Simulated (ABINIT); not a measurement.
# HgS (Fm-3m) in ABINIT: a series of runs

The runs below take HgS through band structure, equation of state, with LDA, revPBE+D3(BJ).

All numbers are computed with ABINIT 10.8.3 (patched build); they aren't measurements. Logs are shortened: lines on timing, memory, paths and dates and some standing lists are left out, and cuts for length are marked. The log counts tension as positive stress, the text compression.

## Step 1: The crystal as given

The structure is cubic, space group Fm-3m (No. 225). Conventional cell: a = 5.582 Å, b = 5.582 Å, c = 5.582 Å, α = 90.00°, β = 90.00°, γ = 90.00°. Hg (site symmetry m-3m) is surrounded by 6 S at 2.79 Å. S (site symmetry m-3m) is surrounded by 6 Hg at 2.79 Å.

Measurements of this composition are mostly on another form, of space group No. 152.

## Step 2: Band structure, LDA

Contents of run.abi:

```
# Datasets: ground state, then fixed potential
ndtset 2

# Pseudopotentials
pp_dirpath "./"
pseudos "Hg.upf, S.upf"

# Structure
acell 3.9467377124 3.9467377124 3.9467377124 Angstrom
rprim
     0.0000000000     0.7071067812     0.7071067812
     0.7071067812     0.0000000000     0.7071067812
     0.7071067812     0.7071067812     0.0000000000
ntypat 2
znucl 80 16
natom 2
typat 1 2
xred
     0.0000000000     0.0000000000     0.0000000000
     0.5000000000     0.5000000000     0.5000000000

# Plane-wave basis
ecut 30.0

# Exchange and correlation
ixc 7

# Bands and occupations
occopt 3
tsmear 0.05 eV

# SCF cycle
nstep 100

# Output
iomode 3
prtwf 0
prteig 0
prtebands 0
enunit 1
prtden1 1

# Dataset 1
kptopt1 1
ngkpt1 8 8 8
nshiftk1 1
shiftk1 0.0 0.0 0.0
nband1 17
tolvrs1 1.0e-10

# Dataset 2: bands along G-X-W-K-G-L-U-W-L-K
iscf2 -2
getden2 1
nband2 23
nbdbuf2 4
tolwfr2 1.0e-11
kptopt2 -9
ndivsm2 5
prteig2 1
kptbounds2
     0.0000000000     0.0000000000     0.0000000000
     0.5000000000     0.0000000000     0.5000000000
     0.5000000000     0.2500000000     0.7500000000
     0.3750000000     0.3750000000     0.7500000000
     0.0000000000     0.0000000000     0.0000000000
     0.5000000000     0.5000000000     0.5000000000
     0.6250000000     0.2500000000     0.6250000000
     0.5000000000     0.2500000000     0.7500000000
     0.5000000000     0.5000000000     0.5000000000
     0.3750000000     0.3750000000     0.7500000000
```

Potentials or basis: PseudoDojo NC SR LDA v0.4 stringent.

On the command line:

```
$ abinit run.abi > log 2>&1
```

run.abo:

```text
.Version 10.8.3 of ABINIT
 DATASET    1 : space group Fm -3 m (#225); Bravais cF (face-center cubic)
================================================================================
 Values of the parameters that define the memory need for DATASET  1.
     intxc =       0    ionmov =       0      iscf =       7    lmnmax =       7
     lnmax =       7     mgfft =      40  mpssoang =       4    mqgrid =    3001
     natom =       2  nloc_mem =       1    nspden =       1   nspinor =       1
    nsppol =       1      nsym =      48    n1xccc =    2501    ntypat =       2
    occopt =       3   xclevel =       1
       mpw =        2321          nfft =       64000          nkpt =          29
================================================================================
================================================================================

 DATASET    2 : space group Fm -3 m (#225); Bravais cF (face-center cubic)
================================================================================
 Values of the parameters that define the memory need for DATASET  2.
     intxc =       0    ionmov =       0      iscf =      -2    lmnmax =       7
     lnmax =       7     mgfft =      40  mpssoang =       4    mqgrid =    3001
     natom =       2  nloc_mem =       1    nspden =       1   nspinor =       1
    nsppol =       1      nsym =      48    n1xccc =    2501    ntypat =       2
    occopt =       3   xclevel =       1
       mpw =        2316          nfft =       64000          nkpt =          87
================================================================================
================================================================================

--------------------------------------------------------------------------------
------------- Echo of variables that govern the present computation ------------
--------------------------------------------------------------------------------
 -outvars: echo values of preprocessed input variables --------
            acell      7.4582533672E+00  7.4582533672E+00  7.4582533672E+00 Bohr
              amu      2.00590000E+02  3.20660000E+01
             ecut      3.00000000E+01 Hartree
           enunit           1
           getden1          0
           getden2          1
             iscf1          7
             iscf2         -2
                       outvar_i_n : Printing only first  50 k-points.
              ixc           7
           jdtset        1    2
                       outvar_i_n : Printing only first  50 k-points.
           kptopt1          1
           kptopt2         -9
         kptrlatt        8    0    0      0    8    0      0    0    8
          kptrlen1     5.96660269E+01
          kptrlen2     3.00000000E+01
            natom           2
            nband1         17
            nband2         23
           nbdbuf1          0
           nbdbuf2          4
           ndtset           2
           ndivsm1          0
           ndivsm2          5
            ngfft          40      40      40
             nkpt1         29
             nkpt2         87
            nstep         100
             nsym          48
           ntypat           2
           occopt           3
        prtebands           0
           prteig1          0
           prteig2          1
            prtwf           0
            rprim      0.0000000000E+00  7.0710678120E-01  7.0710678120E-01
                       7.0710678120E-01  0.0000000000E+00  7.0710678120E-01
                       7.0710678120E-01  7.0710678120E-01  0.0000000000E+00
           shiftk1     0.00000000E+00  0.00000000E+00  0.00000000E+00
           shiftk2     5.00000000E-01  5.00000000E-01  5.00000000E-01
          spgroup         225
           tolvrs1     1.00000000E-10
           tolvrs2     0.00000000E+00
           tolwfr1     0.00000000E+00
           tolwfr2     1.00000000E-11
           tsmear      1.83746611E-03 Hartree
            typat      1  2
                       outvars : Printing only first  50 k-points.
[... 205 lines left out ...]
 -3.9743E+00 -2.0703E+00 -2.0703E+00 -2.0703E+00 -2.5012E-01  6.0138E-03
  6.0138E-03  6.0707E-03  6.0707E-03  6.0707E-03  1.8734E-01  1.8734E-01
  1.8734E-01  1.9313E-01  5.8091E-01  5.8091E-01  5.8091E-01  6.1985E-01
  6.2670E-01  6.2670E-01  6.2670E-01  6.9172E-01  6.9172E-01
 Non-SCF case, kpt    2 (  0.03571  0.00000  0.03571), residuals and eigenvalues=
  3.11E-12  1.66E-12  4.70E-12  3.85E-12  8.24E-12  5.66E-12  1.05E-12  9.53E-12
  2.58E-12  4.34E-12  7.49E-12  3.50E-12  4.80E-12  3.21E-12  3.71E-12  7.95E-12
  2.88E-12  1.51E-12  6.96E-12  9.22E-12  6.87E-12  2.77E-10  4.17E-10
 -3.9743E+00 -2.0703E+00 -2.0703E+00 -2.0703E+00 -2.4957E-01  5.2708E-03
  5.9494E-03  6.0926E-03  6.1761E-03  6.1761E-03  1.7087E-01  1.8702E-01
[... 668 lines left out ...]
  7.95E-12  7.23E-12  9.41E-12  4.65E-12  2.83E-12  3.09E-12  2.73E-12  3.58E-12
  8.28E-12  8.93E-12  3.98E-12  4.59E-10  3.46E-07  1.46E-06  1.48E-04
 -3.9743E+00 -2.0703E+00 -2.0703E+00 -2.0703E+00 -2.0998E-01 -6.4486E-03
 -3.1212E-03  8.3677E-03  1.9668E-02  2.6221E-02  7.4366E-02  1.1039E-01
  1.8528E-01  2.6997E-01  4.5487E-01  5.1394E-01  5.2328E-01  6.1461E-01
  6.7345E-01  7.6998E-01  8.1834E-01  8.2949E-01  8.7902E-01
 Non-SCF case, kpt   87 (  0.37500  0.37500  0.75000), residuals and eigenvalues=
  9.08E-12  4.53E-12  4.09E-12  1.32E-12  4.03E-12  2.07E-12  3.98E-12  5.29E-12
  8.20E-12  7.15E-12  6.20E-12  1.97E-12  1.66E-12  6.65E-12  4.66E-12  1.21E-12
  6.11E-12  2.61E-12  2.44E-12  1.16E-09  1.38E-06  7.42E-07  7.50E-05
 -3.9743E+00 -2.0703E+00 -2.0703E+00 -2.0703E+00 -2.1057E-01 -4.8751E-03
 -1.0440E-03  1.0445E-02  2.0125E-02  2.9144E-02  8.1287E-02  9.9005E-02
  1.7810E-01  2.5845E-01  4.6169E-01  5.2004E-01  5.3593E-01  6.0816E-01
  6.7989E-01  7.7022E-01  8.2151E-01  8.3419E-01  8.8520E-01

--- !ResultsGS
iteration_state: {dtset: 2, }
comment   : Summary of ground state results
lattice_vectors:
- [  0.0000000,   5.2737815,   5.2737815, ]
- [  5.2737815,   0.0000000,   5.2737815, ]
- [  5.2737815,   5.2737815,   0.0000000, ]
lattice_lengths: [   7.45825,    7.45825,    7.45825, ]
lattice_angles: [ 60.000,  60.000,  60.000, ] # degrees, (23, 13, 12)
lattice_volume:   2.9335696E+02
convergence: {deltae:  0.000E+00, res2:  0.000E+00, residm:  9.941E-12, diffor:  0.000E+00, }
etotal    :  -1.77780439E+02
entropy   :   0.00000000E+00
fermie    :   2.33198630E-01
cartesian_stress_tensor: null
pressure_GPa: null
xred      :
- [  0.0000E+00,   0.0000E+00,   0.0000E+00, Hg]
- [  5.0000E-01,   5.0000E-01,   5.0000E-01,  S]
cartesian_forces: null
force_length_stats: {min: null, max: null, mean: null, }
...

 Integrated electronic density in atomic spheres:
 ------------------------------------------------
 Atom  Sphere_radius  Integrated_density
    1        2.00000         16.51519568
    2        2.00000          3.79352013
================================================================================

 ----iterations are completed or convergence reached----

 Mean square residual over all n,k,spin=   47.740E-13; max=  99.411E-13
 reduced coordinates (array xred) for    2 atoms
       0.000000000000      0.000000000000      0.000000000000
       0.500000000000      0.500000000000      0.500000000000

 cartesian coordinates (angstrom) at end:
    1      0.00000000000000     0.00000000000000     0.00000000000000
    2      2.79076500005582     2.79076500005582     2.79076500005582
 length scales=  7.458253367228  7.458253367228  7.458253367228 bohr
              =  3.946737712400  3.946737712400  3.946737712400 angstroms
 Eigenvalues (   eV  ) for nkpt=  87  k points:
 kpt#   1, nband= 23, wtk=  1.00000, kpt=  0.0000  0.0000  0.0000 (reduced coord)
-108.14635  -56.33526  -56.33526  -56.33526   -6.80603    0.16364    0.16364    0.16519
   0.16519    0.16519    5.09769    5.09769    5.09769    5.25543   15.80727   15.80727
  15.80727   16.86703   17.05347   17.05347   17.05347   18.82255   18.82255
 kpt#   2, nband= 23, wtk=  1.00000, kpt=  0.0357  0.0000  0.0357 (reduced coord)
-108.14632  -56.33527  -56.33526  -56.33526   -6.79109    0.14343    0.16189    0.16579
   0.16806    0.16806    4.64963    5.08899    5.08899    5.77018   15.60570   15.67499
  15.67499   16.47810   17.11779   17.24403   17.24403   18.83379   19.25371
 kpt#   3, nband= 23, wtk=  1.00000, kpt=  0.0714  0.0000  0.0714 (reduced coord)
-108.14638  -56.33534  -56.33529  -56.33529   -6.74718    0.08502    0.15215    0.17206
   0.17669    0.17669    4.20912    5.06223    5.06223    6.40363   15.23298   15.41784
  15.41784   15.44011   17.63776   17.67482   17.67482   18.86762   19.82175
 kpt#   4, nband= 23, wtk=  1.00000, kpt=  0.1071  0.0000  0.1071 (reduced coord)
-108.14638  -56.33544  -56.33534  -56.33534   -6.67684   -0.00402    0.13648    0.18220
   0.19157    0.19157    3.84981    5.01572    5.01572    7.05830   14.35658   14.85219
  15.17468   15.17468   18.20320   18.20320   18.26282   18.92441   20.17301
 kpt#   5, nband= 23, wtk=  1.00000, kpt=  0.1429  0.0000  0.1429 (reduced coord)
[... 317 lines left out ...]
   0.51343    0.55799    1.67877    3.98341    5.48731    8.07722   11.65547   13.42264
  13.73410   17.23671   18.20345   20.16594   21.27588   22.82809   23.76429
 kpt#  85, nband= 23, wtk=  1.00000, kpt=  0.4028  0.4028  0.6944 (reduced coord)
-108.14638  -56.33661  -56.33624  -56.33576   -5.70119   -0.24038   -0.14378    0.14579
   0.52332    0.62711    1.82421    3.46664    5.25800    7.69419   12.07028   13.84271
  13.84315   16.97078   18.23314   20.65253   21.74490   22.72099   23.80891
 kpt#  86, nband= 23, wtk=  1.00000, kpt=  0.3889  0.3889  0.7222 (reduced coord)
-108.14640  -56.33658  -56.33632  -56.33580   -5.71390   -0.17548   -0.08493    0.22770
   0.53519    0.71352    2.02362    3.00396    5.04174    7.34631   12.37754   13.98491
  14.23909   16.72448   18.32542   20.95230   22.26806   22.57151   23.91945
 kpt#  87, nband= 23, wtk=  1.00000, kpt=  0.3750  0.3750  0.7500 (reduced coord)
-108.14639  -56.33661  -56.33630  -56.33584   -5.72981   -0.13266   -0.02841    0.28423
   0.54764    0.79304    2.21193    2.69406    4.84642    7.03274   12.56333   14.15107
  14.58337   16.54900   18.50067   20.95885   22.35441   22.69942   24.08765

== END DATASET(S) ==============================================================
================================================================================

 -outvars: echo values of variables after computation  --------
            acell      7.4582533672E+00  7.4582533672E+00  7.4582533672E+00 Bohr
           etotal1    -1.7778043899E+02
            fcart1    -0.0000000000E+00 -0.0000000000E+00 -0.0000000000E+00
                      -0.0000000000E+00 -0.0000000000E+00 -0.0000000000E+00
            rprim      0.0000000000E+00  7.0710678120E-01  7.0710678120E-01
                       7.0710678120E-01  0.0000000000E+00  7.0710678120E-01
                       7.0710678120E-01  7.0710678120E-01  0.0000000000E+00
           strten1     2.5113624121E-04  2.5113624121E-04  2.5113624121E-04
                       0.0000000000E+00  0.0000000000E+00  0.0000000000E+00
           xangst      0.0000000000E+00  0.0000000000E+00  0.0000000000E+00
                       2.7907650001E+00  2.7907650001E+00  2.7907650001E+00
             xred      0.0000000000E+00  0.0000000000E+00  0.0000000000E+00
                       5.0000000000E-01  5.0000000000E-01  5.0000000000E-01
 Calculation completed.
```

It took 2.1 min on 1 thread of Arm Neoverse V1, shared host; peak memory 0.13 GiB.

Results:

```
Free energy                                           : -4837.6522 eV
Pressure                                              : -7.4 GPa
Band gap on the k mesh                                : none (metal or under the smearing width)
Valence electrons inside the program's atomic spheres : Hg 16.52; S 3.79
```

Levels at the corners of the path, in eV from the Fermi level:
| point | band 11 | band 12 | band 13 | band 14 | band 15 | band 16 |
| --- | --- | --- | --- | --- | --- | --- |
| Γ | -1.25 | -1.25 | -1.25 | -1.09 | 9.46 | 9.46 |
| X | -4.39 | -2.48 | -2.48 | -1.84 | 6.56 | 8.75 |
| W | -3.71 | -3.27 | -3.27 | 2.06 | 6.12 | 7.19 |
| K | -4.13 | -3.65 | -1.50 | 0.69 | 6.22 | 7.81 |
| Γ | -1.25 | -1.25 | -1.25 | -1.09 | 9.46 | 9.46 |
| L | -4.89 | 0.11 | 0.11 | 2.97 | 4.57 | 5.44 |
| U | -4.13 | -3.65 | -1.50 | 0.69 | 6.22 | 7.81 |
| W | -3.71 | -3.27 | -3.27 | 2.06 | 6.12 | 7.19 |
| L | -4.89 | 0.11 | 0.11 | 2.97 | 4.57 | 5.44 |
| K | -4.13 | -3.65 | -1.50 | 0.69 | 6.22 | 7.81 |

Caveat: spin-orbit coupling is left out, which moves the levels of the heavy elements.

## Step 3: Equation of state, revPBE+D3(BJ)

Contents of run.abi:

```
# Datasets: one volume each
ndtset 7
getwfk -1
scalecart1 3*0.9795861087
scalecart2 3*0.9864848297
scalecart3 3*0.9932883884
scalecart4 3*1.0000000000
scalecart5 3*1.0066227096
scalecart6 3*1.0131594038
scalecart7 3*1.0196128224

# Pseudopotentials
pp_dirpath "./"
pseudos "Hg.GGA_PBE-JTH.xml, S.GGA_PBE-JTH.xml"

# Structure
acell 7.4582533622 7.4582533622 7.4582533622
rprim
     0.0000000000     0.7071067812     0.7071067812
     0.7071067812     0.0000000000     0.7071067812
     0.7071067812     0.7071067812     0.0000000000
ntypat 2
znucl 80 16
natom 2
typat 1 2
xred
     0.0000000000     0.0000000000     0.0000000000
     0.5000000000     0.5000000000     0.5000000000

# Plane-wave basis
ecut 544.227725 eV
pawecutdg 40.0

# k points
kptopt 1
ngkpt 8 8 8
nshiftk 1
shiftk 0.0 0.0 0.0

# Exchange and correlation
ixc 14
vdw_xc 7

# Bands and occupations
nband 13
occopt 3
tsmear 0.05 eV

# SCF cycle
nstep 100
tolvrs 1.0e-9

# Output
iomode 3
prtwf 1
prtden 0
prteig 0
prtebands 0
enunit 1
```

Potentials or basis: JTH PAW PBE v2.0.

On the command line:

```
$ abinit run.abi > log 2>&1
```

It took 2.2 min on 1 thread of Arm Neoverse V1, shared host; peak memory 0.15 GiB.

It converged, with:

```
Equilibrium volume : 20.41 Å³/atom (rough: see the caveat)
Bulk modulus       : 78 GPa (rough)
```

Energy against volume, from the lowest point:
```csv
volume (Å³/atom),energy (meV/atom)
20.431,0.00
20.866,2.35
21.301,8.68
21.736,18.38
22.170,31.08
22.605,46.43
23.040,64.08
```

Caveat: pressures at fixed basis lie under the slope of the energies; the minimum lies near or beyond the end of the volumes run; the PAW data sets were made with another functional, which shifts forces and pressure a little.
